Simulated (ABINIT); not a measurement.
# TaC (Fm-3m) in ABINIT: settings compared

One crystal, TaC, is run at these levels: PBE, PBEsol, LDA-PZ; tasks: band structure, equation of state.

Program: ABINIT 10.8.3 (patched build). These are calculated values, not measurements. Logs are shortened: lines on timing, memory, paths and dates and some standing lists are left out, and cuts for length are marked. The log counts tension as positive stress, the text compression.

### Step 1. The structure

It takes space group Fm-3m (No. 225, cubic). The conventional cell has a = 4.446 Å, b = 4.446 Å, c = 4.446 Å, α = 90.00°, β = 90.00°, γ = 90.00°. Around Ta (site symmetry m-3m) lie 6 C at 2.22 Å. C (site symmetry m-3m) is surrounded by 6 Ta at 2.22 Å.

### Step 2. Band structure, PBE

Input file run.abi:

```
# Datasets: ground state, then fixed potential
ndtset 2

# Pseudopotentials
pp_dirpath "./"
pseudos "Ta.upf, C.upf"

# Structure
acell 3*1.0
rprim
     0.0000000000     4.2008611750     4.2008611750
     4.2008611750     0.0000000000     4.2008611750
     4.2008611750     4.2008611750     0.0000000000
ntypat 2
znucl 73 6
natom 2
typat 1 2
xred
     0.0000000000     0.0000000000     0.0000000000
     0.5000000000     0.5000000000     0.5000000000

# Plane-wave basis
ecut 1115.666836 eV

# Exchange and correlation
ixc 11

# Bands and occupations
occopt 3
tsmear 0.05 eV

# SCF cycle
nstep 100

# Output
iomode 3
prtwf 0
prteig 0
prtebands 0
enunit 1
prtden1 1

# Dataset 1
kptopt1 1
ngkpt1 10 10 10
nshiftk1 1
shiftk1 0.0 0.0 0.0
nband1 13
tolvrs1 1.0e-10

# Dataset 2: bands along G-X-W-K-G-L-U-W-L-K
iscf2 -2
getden2 1
nband2 19
nbdbuf2 4
tolwfr2 1.0e-11
kptopt2 -9
ndivsm2 6
prteig2 1
kptbounds2
     0.0000000000     0.0000000000     0.0000000000
     0.5000000000     0.0000000000     0.5000000000
     0.5000000000     0.2500000000     0.7500000000
     0.3750000000     0.3750000000     0.7500000000
     0.0000000000     0.0000000000     0.0000000000
     0.5000000000     0.5000000000     0.5000000000
     0.6250000000     0.2500000000     0.6250000000
     0.5000000000     0.2500000000     0.7500000000
     0.5000000000     0.5000000000     0.5000000000
     0.3750000000     0.3750000000     0.7500000000
```

Potentials or basis: PseudoDojo NC SR PBE v0.4.1 standard.

Launch:

```
> abinit run.abi > log 2>&1
```

run.abo:

```text
.Version 10.8.3 of ABINIT
 DATASET    1 : space group Fm -3 m (#225); Bravais cF (face-center cubic)
================================================================================
 Values of the parameters that define the memory need for DATASET  1.
     intxc =       0    ionmov =       0      iscf =       7    lmnmax =       8
     lnmax =       8     mgfft =      36  mpssoang =       4    mqgrid =    3001
     natom =       2  nloc_mem =       1    nspden =       1   nspinor =       1
    nsppol =       1      nsym =      48    n1xccc =    2501    ntypat =       2
    occopt =       3   xclevel =       2
       mpw =        1876          nfft =       46656          nkpt =          47
================================================================================
================================================================================

 DATASET    2 : space group Fm -3 m (#225); Bravais cF (face-center cubic)
================================================================================
 Values of the parameters that define the memory need for DATASET  2.
     intxc =       0    ionmov =       0      iscf =      -2    lmnmax =       8
     lnmax =       8     mgfft =      36  mpssoang =       4    mqgrid =    3001
     natom =       2  nloc_mem =       1    nspden =       1   nspinor =       1
    nsppol =       1      nsym =      48    n1xccc =    2501    ntypat =       2
    occopt =       3   xclevel =       2
       mpw =        1880          nfft =       46656          nkpt =         103
================================================================================
================================================================================

--------------------------------------------------------------------------------
------------- Echo of variables that govern the present computation ------------
--------------------------------------------------------------------------------
 -outvars: echo values of preprocessed input variables --------
            acell      1.0000000000E+00  1.0000000000E+00  1.0000000000E+00 Bohr
              amu      1.80947900E+02  1.20110000E+01
             ecut      4.10000000E+01 Hartree
           enunit           1
           getden1          0
           getden2          1
             iscf1          7
             iscf2         -2
                       outvar_i_n : Printing only first  50 k-points.
              ixc          11
           jdtset        1    2
                       outvar_i_n : Printing only first  50 k-points.
           kptopt1          1
           kptopt2         -9
         kptrlatt       10    0    0      0   10    0      0    0   10
          kptrlen1     5.94091485E+01
          kptrlen2     3.00000000E+01
            natom           2
            nband1         13
            nband2         19
           nbdbuf1          0
           nbdbuf2          4
           ndtset           2
           ndivsm1          0
           ndivsm2          6
            ngfft          36      36      36
             nkpt1         47
             nkpt2        103
            nstep         100
             nsym          48
           ntypat           2
           occopt           3
        prtebands           0
           prteig1          0
           prteig2          1
            prtwf           0
            rprim      0.0000000000E+00  4.2008611750E+00  4.2008611750E+00
                       4.2008611750E+00  0.0000000000E+00  4.2008611750E+00
                       4.2008611750E+00  4.2008611750E+00  0.0000000000E+00
           shiftk1     0.00000000E+00  0.00000000E+00  0.00000000E+00
           shiftk2     5.00000000E-01  5.00000000E-01  5.00000000E-01
          spgroup         225
           tolvrs1     1.00000000E-10
           tolvrs2     0.00000000E+00
           tolwfr1     0.00000000E+00
           tolwfr2     1.00000000E-11
           tsmear      1.83746611E-03 Hartree
            typat      1  2
                       outvars : Printing only first  50 k-points.
           xangst      0.0000000000E+00  0.0000000000E+00  0.0000000000E+00
                       2.2229999985E+00  2.2229999985E+00  2.2229999985E+00
            xcart      0.0000000000E+00  0.0000000000E+00  0.0000000000E+00
                       4.2008611750E+00  4.2008611750E+00  4.2008611750E+00
             xred      0.0000000000E+00  0.0000000000E+00  0.0000000000E+00
                       5.0000000000E-01  5.0000000000E-01  5.0000000000E-01
            znucl       73.00000    6.00000

================================================================================

 chkinp: Checking input parameters for consistency, jdtset=   1.

 chkinp: Checking input parameters for consistency, jdtset=   2.

================================================================================
== DATASET  1 ==================================================================
[... 171 lines left out ...]
  J.P.Perdew, K.Burke, M.Ernzerhof, PRL 77, 3865 (1996)

 Real(R)+Recip(G) space primitive vectors, cartesian coordinates (Bohr,Bohr^-1):
 R(1)=  0.0000000  4.2008612  4.2008612  G(1)= -0.1190232  0.1190232  0.1190232
 R(2)=  4.2008612  0.0000000  4.2008612  G(2)=  0.1190232 -0.1190232  0.1190232
 R(3)=  4.2008612  4.2008612  0.0000000  G(3)=  0.1190232  0.1190232 -0.1190232
 Unit cell volume ucvol=  1.4826717E+02 bohr^3
 Angles (23,13,12)=  6.00000000E+01  6.00000000E+01  6.00000000E+01 degrees

 getcut: wavevector=  0.0000  0.0000  0.0000  ngfft=  36  36  36
         ecut(hartree)=     41.000   => boxcut(ratio)=   2.10229
--------------------------------------------------------------------------------

================================================================================
 Non-SCF case, kpt    1 (  0.00000  0.00000  0.00000), residuals and eigenvalues=
  6.52E-12  4.99E-12  2.85E-12  4.22E-12  5.76E-12  7.18E-12  7.91E-12  5.98E-12
  3.23E-12  5.85E-12  6.47E-12  5.24E-12  4.85E-12  1.52E-12  9.17E-12  6.53E-06
  5.58E-04  7.10E-04  2.02E-06
 -1.9676E+00 -7.2691E-01 -7.2691E-01 -7.2691E-01  1.4611E-02  5.1155E-01
  5.1155E-01  5.1155E-01  5.4121E-01  5.4121E-01  5.4121E-01  5.8545E-01
  5.8545E-01  8.0321E-01  9.2157E-01  1.4441E+00  1.4444E+00  1.4445E+00
  1.5234E+00
 Non-SCF case, kpt    2 (  0.02941  0.00000  0.02941), residuals and eigenvalues=
  2.18E-12  2.91E-12  1.50E-12  1.45E-12  6.84E-13  3.38E-12  7.31E-12  1.66E-12
  2.06E-12  1.96E-12  6.50E-12  7.98E-12  3.13E-12  2.13E-12  1.85E-12  1.11E-05
  1.47E-04  1.13E-04  2.21E-03
 -1.9676E+00 -7.2713E-01 -7.2699E-01 -7.2699E-01  1.5819E-02  5.0678E-01
  5.0678E-01  5.0999E-01  5.2227E-01  5.4763E-01  5.4763E-01  5.8597E-01
[... 796 lines left out ...]
  4.98E-12  6.58E-12  1.63E-12  3.41E-12  9.27E-12  2.04E-12  7.67E-12  4.54E-12
  2.43E-11  4.99E-10  4.63E-07
 -1.9654E+00 -7.4638E-01 -7.4246E-01 -7.3356E-01  1.2582E-01  3.3162E-01
  3.7838E-01  4.0989E-01  5.5014E-01  6.7185E-01  7.0505E-01  7.9533E-01
  8.1264E-01  9.5635E-01  1.0032E+00  1.0713E+00  1.1993E+00  1.2835E+00
  1.3450E+00
 Non-SCF case, kpt  103 (  0.37500  0.37500  0.75000), residuals and eigenvalues=
  4.31E-12  2.93E-12  5.42E-12  7.65E-13  3.31E-13  6.25E-12  8.91E-13  4.91E-12
  4.83E-12  5.25E-12  4.72E-12  5.50E-12  7.53E-12  5.66E-12  6.16E-12  2.15E-10
  1.07E-08  7.78E-08  5.61E-07
 -1.9653E+00 -7.4673E-01 -7.4217E-01 -7.3401E-01  1.2052E-01  3.4256E-01
  3.7985E-01  4.1833E-01  5.3761E-01  6.7793E-01  7.0849E-01  7.9352E-01
  7.9625E-01  9.4789E-01  1.0027E+00  1.0856E+00  1.2152E+00  1.2721E+00
  1.3420E+00

--- !ResultsGS
iteration_state: {dtset: 2, }
comment   : Summary of ground state results
lattice_vectors:
- [  0.0000000,   4.2008612,   4.2008612, ]
- [  4.2008612,   0.0000000,   4.2008612, ]
- [  4.2008612,   4.2008612,   0.0000000, ]
lattice_lengths: [   5.94091,    5.94091,    5.94091, ]
lattice_angles: [ 60.000,  60.000,  60.000, ] # degrees, (23, 13, 12)
lattice_volume:   1.4826717E+02
convergence: {deltae:  0.000E+00, res2:  0.000E+00, residm:  9.935E-12, diffor:  0.000E+00, }
etotal    :  -7.11714559E+01
entropy   :   0.00000000E+00
fermie    :   5.58793543E-01
cartesian_stress_tensor: null
pressure_GPa: null
xred      :
- [  0.0000E+00,   0.0000E+00,   0.0000E+00, Ta]
- [  5.0000E-01,   5.0000E-01,   5.0000E-01,  C]
cartesian_forces: null
force_length_stats: {min: null, max: null, mean: null, }
...

 Integrated electronic density in atomic spheres:
 ------------------------------------------------
 Atom  Sphere_radius  Integrated_density
    1        2.00000          9.22754067
    2        2.00000          4.07971840
================================================================================

 ----iterations are completed or convergence reached----

 Mean square residual over all n,k,spin=   42.198E-13; max=  99.350E-13
 reduced coordinates (array xred) for    2 atoms
       0.000000000000      0.000000000000      0.000000000000
       0.500000000000      0.500000000000      0.500000000000

 cartesian coordinates (angstrom) at end:
    1      0.00000000000000     0.00000000000000     0.00000000000000
    2      2.22299999846909     2.22299999846909     2.22299999846909
 length scales=  1.000000000000  1.000000000000  1.000000000000 bohr
              =  0.529177210544  0.529177210544  0.529177210544 angstroms
 Eigenvalues (   eV  ) for nkpt= 103  k points:
 kpt#   1, nband= 19, wtk=  1.00000, kpt=  0.0000  0.0000  0.0000 (reduced coord)
 -53.54136  -19.78014  -19.78014  -19.78014    0.39760   13.91999   13.91999   13.91999
  14.72707   14.72707   14.72707   15.93101   15.93101   21.85636   25.07711   39.29613
  39.30369   39.30565   41.45467
 kpt#   2, nband= 19, wtk=  1.00000, kpt=  0.0294  0.0000  0.0294 (reduced coord)
 -53.54082  -19.78635  -19.78234  -19.78234    0.43047   13.79011   13.79011   13.87749
  14.21171   14.90185   14.90185   15.94503   16.44298   21.92325   25.16133   38.81723
  38.81834   39.31212   41.20572
 kpt#   3, nband= 19, wtk=  1.00000, kpt=  0.0588  0.0000  0.0588 (reduced coord)
 -53.53923  -19.80469  -19.78885  -19.78885    0.52780   13.37395   13.55139   13.55139
  13.75445   15.27406   15.27406   15.98681   17.26372   22.12963   25.40915   37.88800
  37.88803   39.35510   40.15282
 kpt#   4, nband= 19, wtk=  1.00000, kpt=  0.0882  0.0000  0.0882 (reduced coord)
 -53.53662  -19.83431  -19.79945  -19.79945    0.68561   12.52719   13.31985   13.31985
  13.56288   15.72356   15.72356   16.05556   18.06235   22.48871   25.80737   36.87283
  36.87283   38.87905   39.42605
 kpt#   5, nband= 19, wtk=  1.00000, kpt=  0.1176  0.0000  0.1176 (reduced coord)
[... 381 lines left out ...]
  15.77632   18.04987   18.82310   22.15064   23.08614   25.36618   27.48410   29.09385
  31.10744   36.40641   36.92121
 kpt# 101, nband= 19, wtk=  1.00000, kpt=  0.4000  0.4000  0.7000 (reduced coord)
 -53.48142  -20.32973  -20.17415  -19.94671    3.59121    8.65891   10.25304   10.91986
  15.35928   18.14718   19.01284   21.83216   22.61248   25.87671   27.33648   29.03383
  31.89218   35.62021   36.71979
 kpt# 102, nband= 19, wtk=  1.00000, kpt=  0.3875  0.3875  0.7250 (reduced coord)
 -53.48001  -20.31015  -20.20349  -19.96107    3.42378    9.02375   10.29636   11.15379
  14.97017   18.28190   19.18534   21.64200   22.11295   26.02361   27.29791   29.15142
  32.63591   34.92452   36.59932
 kpt# 103, nband= 19, wtk=  1.00000, kpt=  0.3750  0.3750  0.7500 (reduced coord)
 -53.47917  -20.31948  -20.19560  -19.97332    3.27956    9.32140   10.33624   11.38339
  14.62899   18.44729   19.27899   21.59291   21.66715   25.79332   27.28386   29.54063
  33.06722   34.61684   36.51813

== END DATASET(S) ==============================================================
================================================================================

 -outvars: echo values of variables after computation  --------
            acell      1.0000000000E+00  1.0000000000E+00  1.0000000000E+00 Bohr
           etotal1    -7.1171455910E+01
            fcart1    -0.0000000000E+00 -0.0000000000E+00 -0.0000000000E+00
                      -0.0000000000E+00 -0.0000000000E+00 -0.0000000000E+00
            rprim      0.0000000000E+00  4.2008611750E+00  4.2008611750E+00
                       4.2008611750E+00  0.0000000000E+00  4.2008611750E+00
                       4.2008611750E+00  4.2008611750E+00  0.0000000000E+00
           strten1    -2.1777298863E-04 -2.1777298863E-04 -2.1777298863E-04
                       0.0000000000E+00  0.0000000000E+00  0.0000000000E+00
           xangst      0.0000000000E+00  0.0000000000E+00  0.0000000000E+00
                       2.2229999985E+00  2.2229999985E+00  2.2229999985E+00
             xred      0.0000000000E+00  0.0000000000E+00  0.0000000000E+00
                       5.0000000000E-01  5.0000000000E-01  5.0000000000E-01
 Calculation completed.
```

It took 74 s on 1 thread of Arm Neoverse V2, shared host; peak memory 0.12 GiB.

Results:

* Free energy: -1936.6740 eV
* Pressure: 6.4 GPa
* Band gap on the k mesh: none (metal or under the smearing width)
* Valence electrons inside the program's atomic spheres: Ta 9.23; C 4.08

Levels at the corners of the path, in eV from the Fermi level:
| point | band 6 | band 7 | band 8 | band 9 | band 10 | band 11 |
| --- | --- | --- | --- | --- | --- | --- |
| Γ | -1.29 | -1.29 | -1.29 | -0.48 | -0.48 | -0.48 |
| X | -4.59 | -4.52 | -1.75 | -1.75 | 2.70 | 4.20 |
| W | -5.29 | -4.97 | -4.97 | 1.66 | 1.66 | 4.21 |
| K | -5.88 | -4.87 | -3.82 | -0.58 | 3.24 | 4.07 |
| Γ | -1.29 | -1.29 | -1.29 | -0.48 | -0.48 | -0.48 |
| L | -8.73 | -5.48 | -5.48 | 2.80 | 2.80 | 3.78 |
| U | -5.88 | -4.87 | -3.82 | -0.58 | 3.24 | 4.07 |
| W | -5.29 | -4.97 | -4.97 | 1.66 | 1.66 | 4.21 |
| L | -8.73 | -5.48 | -5.48 | 2.80 | 2.80 | 3.78 |
| K | -5.88 | -4.87 | -3.82 | -0.58 | 3.24 | 4.07 |

Caveat: spin-orbit coupling is left out, which moves the levels of the heavy elements.

[end of part 1 of 2]
